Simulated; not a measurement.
A relaxation computed with an electronic-structure code, from input to last step.

```yaml
crystal:
  lattice:
    - [3.7956989565, 0.0, -0.0270775071]
    - [0.0, 3.815910703, 0.0]
    - [-1.8433201366, 0.0, 6.4431719559]
  atoms:
    - { symbol: Nb, position: [0.6463656831, 0.0, 0.7921547337] }
    - { symbol: Nb, position: [0.3536343169, 0.0, 0.2078452663] }
    - { symbol: O, position: [0.6505452071, 0.5, 0.7990690542] }
    - { symbol: O, position: [0.3494547929, 0.5, 0.2009309458] }
    - { symbol: O, position: [0.1855020167, 0.0, 0.8702948233] }
    - { symbol: O, position: [0.8144979833, 0.0, 0.1297051767] }
    - { symbol: O, position: [0.5, 0.0, 0.5] }
basis:
  ecutwfc: 420
kpoints:
  mp_grid: { grid: [8, 8, 4] }
hamiltonian:
  xc: pbesol
scf:
  occupations: { method: gaussian, width: 0.02 }
output:
  forces: true
  stress: true
  eigenvalues: true
relax:
  adjacent_minimum: "off"
  f_tol: 0.01
  max_steps: 60
  cell: { stress_tol: 0.1 }
```

```bash
dft run input.yaml --threads 2 --pin off --max-ram 5120MiB --backend cpu --events-out ev --progress --plain --runs-dir out
```

The calculation used an electronic-structure code, DFT PBEsol, scalar-relativistic, plane waves, PAW.

Of 19 frames 10 are shown, positions in Å and forces in eV/Å; the SCF threshold varies from step to step. Steps run on the plane waves of an earlier cell, with a Pulay correction in the pressure. The basis is chosen afresh for the last frame, the zero of the energies, and at times for earlier ones too; energy and pressure step there, also at an unchanged geometry. Here that happened at step 17 (-2 meV/atom, 0.3 GPa); the frames before carry an error of that size. The mark taken_back stands on steps that the optimiser undid.

```xyz
7
Lattice="3.7957 0.0000 -0.0271 0.0000 3.8159 0.0000 -1.8433 0.0000 6.4432" Properties=species:S:1:pos:R:3:forces:R:3 pbc="T T T" step=1 free_energy_over_end_meV_per_atom=10.45 pressure_GPa=7.55
Nb    0.9932    0.0000    5.0865   -0.0033    0.0000   -0.0080
Nb    0.9592    0.0000    1.3296    0.0033    0.0000    0.0080
O     0.9963    1.9080    5.1309    0.0043    0.0000    0.0602
O     0.9560    1.9080    1.2852   -0.0043    0.0000   -0.0602
O    -0.9001    0.0000    5.6024   -0.0020    0.0000   -0.1205
O     2.8525    0.0000    0.8137    0.0020    0.0000    0.1205
O     0.9762    0.0000    3.2080    0.0000    0.0000    0.0000
7
Lattice="3.8282 0.0000 -0.0278 0.0000 3.8542 0.0000 -1.8598 0.0000 6.5249" Properties=species:S:1:pos:R:3:forces:R:3 pbc="T T T" step=3 free_energy_over_end_meV_per_atom=2.34 pressure_GPa=-0.04
Nb    1.0007    0.0000    5.1466   -0.0038    0.0000   -0.0228
Nb    0.9678    0.0000    1.3505    0.0038    0.0000    0.0228
O     1.0042    1.9271    5.1979    0.0004    0.0000    0.0171
O     0.9643    1.9271    1.2992   -0.0004    0.0000   -0.0171
O    -0.9087    0.0000    5.6696    0.0031    0.0000   -0.0239
O     2.8772    0.0000    0.8275   -0.0031    0.0000    0.0239
O     0.9842    0.0000    3.2485    0.0000    0.0000    0.0000
7
Lattice="3.8270 0.0000 -0.0276 0.0000 3.8526 0.0000 -1.8589 0.0000 6.5264" Properties=species:S:1:pos:R:3:forces:R:3 pbc="T T T" step=5 free_energy_over_end_meV_per_atom=2.28 pressure_GPa=0.04
Nb    0.9994    0.0000    5.1471   -0.0003    0.0000   -0.0046
Nb    0.9687    0.0000    1.3516    0.0003    0.0000    0.0046
O     1.0033    1.9263    5.2076    0.0002    0.0000    0.0014
O     0.9648    1.9263    1.2912   -0.0002    0.0000   -0.0014
O    -0.9091    0.0000    5.6674    0.0147    0.0000   -0.0005
O     2.8773    0.0000    0.8314   -0.0147    0.0000    0.0005
O     0.9841    0.0000    3.2494    0.0000    0.0000    0.0000
7
Lattice="3.8271 0.0000 -0.0263 0.0000 3.8525 0.0000 -1.8567 0.0000 6.5259" Properties=species:S:1:pos:R:3:forces:R:3 pbc="T T T" step=7 free_energy_over_end_meV_per_atom=2.28 pressure_GPa=0.04
Nb    1.0009    0.0000    5.1475   -0.0011    0.0000   -0.0008
Nb    0.9695    0.0000    1.3521    0.0011    0.0000    0.0008
O     1.0082    1.9263    5.2078    0.0008    0.0000    0.0012
O     0.9622    1.9263    1.2917   -0.0008    0.0000   -0.0012
O    -0.9065    0.0000    5.6674    0.0169    0.0000   -0.0030
O     2.8769    0.0000    0.8321   -0.0169    0.0000    0.0030
O     0.9852    0.0000    3.2498    0.0000    0.0000    0.0000
7
Lattice="3.8271 0.0000 -0.0247 0.0000 3.8524 0.0000 -1.8540 0.0000 6.5252" Properties=species:S:1:pos:R:3:forces:R:3 pbc="T T T" step=9 free_energy_over_end_meV_per_atom=2.28 pressure_GPa=0.04
Nb    1.0027    0.0000    5.1479   -0.0024    0.0000    0.0020
Nb    0.9704    0.0000    1.3526    0.0024    0.0000   -0.0020
O     1.0139    1.9262    5.2080    0.0013    0.0000    0.0012
O     0.9592    1.9262    1.2925   -0.0013    0.0000   -0.0012
O    -0.9034    0.0000    5.6674    0.0201    0.0000   -0.0058
O     2.8765    0.0000    0.8331   -0.0201    0.0000    0.0058
O     0.9866    0.0000    3.2503    0.0000    0.0000    0.0000
7
Lattice="3.8271 0.0000 -0.0220 0.0000 3.8521 0.0000 -1.8494 0.0000 6.5240" Properties=species:S:1:pos:R:3:forces:R:3 pbc="T T T" step=11 free_energy_over_end_meV_per_atom=2.27 pressure_GPa=0.06
Nb    1.0058    0.0000    5.1487   -0.0044    0.0000    0.0055
Nb    0.9720    0.0000    1.3534    0.0044    0.0000   -0.0055
O     1.0238    1.9260    5.2082    0.0023    0.0000    0.0015
O     0.9539    1.9260    1.2938   -0.0023    0.0000   -0.0015
O    -0.8979    0.0000    5.6674    0.0249    0.0000   -0.0101
O     2.8756    0.0000    0.8346   -0.0249    0.0000    0.0101
O     0.9889    0.0000    3.2510    0.0000    0.0000    0.0000
7
Lattice="3.8281 0.0000 -0.0148 0.0000 3.8502 0.0000 -1.8377 0.0000 6.5203" Properties=species:S:1:pos:R:3:forces:R:3 pbc="T T T" step=13 free_energy_over_end_meV_per_atom=2.23 pressure_GPa=0.13
Nb    1.0144    0.0000    5.1504   -0.0111    0.0000    0.0008
Nb    0.9760    0.0000    1.3550    0.0111    0.0000   -0.0008
O     1.0517    1.9251    5.2074    0.0050    0.0000    0.0073
O     0.9387    1.9251    1.2980   -0.0050    0.0000   -0.0073
O    -0.8830    0.0000    5.6659    0.0310    0.0000   -0.0103
O     2.8734    0.0000    0.8395   -0.0310    0.0000    0.0103
O     0.9952    0.0000    3.2527    0.0000    0.0000    0.0000
7
Lattice="3.8320 0.0000 0.0098 0.0000 3.8471 0.0000 -1.7979 0.0000 6.5083" Properties=species:S:1:pos:R:3:forces:R:3 pbc="T T T" step=15 free_energy_over_end_meV_per_atom=2.17 pressure_GPa=-0.06 taken_back
Nb    1.0436    0.0000    5.1568    0.0258    0.0000   -0.0051
Nb    0.9904    0.0000    1.3613   -0.0258    0.0000    0.0051
O     1.1496    1.9235    5.2126   -0.0123    0.0000   -0.0045
O     0.8844    1.9235    1.3055    0.0123    0.0000    0.0045
O    -0.8294    0.0000    5.6601   -0.0111    0.0000    0.0048
O     2.8634    0.0000    0.8580    0.0111    0.0000   -0.0048
O     1.0170    0.0000    3.2591    0.0000    0.0000    0.0000
7
Lattice="3.8313 0.0000 0.0031 0.0000 3.8478 0.0000 -1.8089 0.0000 6.5115" Properties=species:S:1:pos:R:3:forces:R:3 pbc="T T T" step=17 free_energy_over_end_meV_per_atom=0.03 pressure_GPa=0.26
Nb    1.0367    0.0000    5.1550    0.0031    0.0000    0.0023
Nb    0.9857    0.0000    1.3595   -0.0031    0.0000   -0.0023
O     1.1219    1.9239    5.2119    0.0037    0.0000   -0.0001
O     0.9005    1.9239    1.3027   -0.0037    0.0000    0.0001
O    -0.8435    0.0000    5.6611   -0.0064    0.0000    0.0001
O     2.8660    0.0000    0.8535    0.0064    0.0000   -0.0001
O     1.0112    0.0000    3.2573    0.0000    0.0000    0.0000
7
Lattice="3.8338 0.0000 0.0118 0.0000 3.8478 0.0000 -1.7953 0.0000 6.5103" Properties=species:S:1:pos:R:3:forces:R:3 pbc="T T T" step=19 free_energy_over_end_meV_per_atom=0.00 pressure_GPa=0.00
Nb    1.0515    0.0000    5.1597    0.0011    0.0000   -0.0004
Nb    0.9871    0.0000    1.3625   -0.0011    0.0000    0.0004
O     1.1473    1.9239    5.2150    0.0009    0.0000   -0.0017
O     0.8913    1.9239    1.3072   -0.0009    0.0000    0.0017
O    -0.8270    0.0000    5.6625   -0.0002    0.0000    0.0001
O     2.8656    0.0000    0.8597    0.0002    0.0000   -0.0001
O     1.0193    0.0000    3.2611    0.0000    0.0000    0.0000
```

The run took 100 s on 2 threads of AMD EPYC 7R43 64-Core Processor (Zen 3) (shared host), peak memory 0.58 GiB.